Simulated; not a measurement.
Relax this structure to zero stress and force, keeping its symmetry:

```
CELL_PARAMETERS angstrom
2.55807 -2.37537 -0.29498
2.55807 2.37537 -0.29498
-1.71527 0.00000 3.90583
ATOMIC_POSITIONS crystal
Hg 0.00000 0.00000 0.00000
O 0.46443 0.46443 0.31066
O 0.53557 0.53557 0.68934
```

These are results of DFT r2SCAN, scalar-relativistic, plane waves, PAW, not measurements.

Settings: cutoff 500 eV, Γ-centred mesh 8×8×8 on the computed 3-atom cell, Gaussian smearing of 0.02 eV; no spin polarisation.

Question: What does it relax to?

Answer: The volume rises by 0.61 Å³/atom to 15.63 Å³/atom, and the energy falls by 5.0 meV/atom. Final structure:
```
Hg O
1.0
     2.96363   -2.08984   -0.53353
     2.96363    2.08984   -0.53353
    -2.31722    0.00000    4.20250
Hg O
1 2
Cartesian
  0.0000 0.0000 0.0000
  1.8958 0.0000 0.8401
  1.7143 0.0000 2.2953
```

Spin–orbit coupling is left out, which can shift energies with elements as heavy as these.

Cost: 1 run of about 4.6 core-minutes, on Arm Neoverse V1 (shared hosts).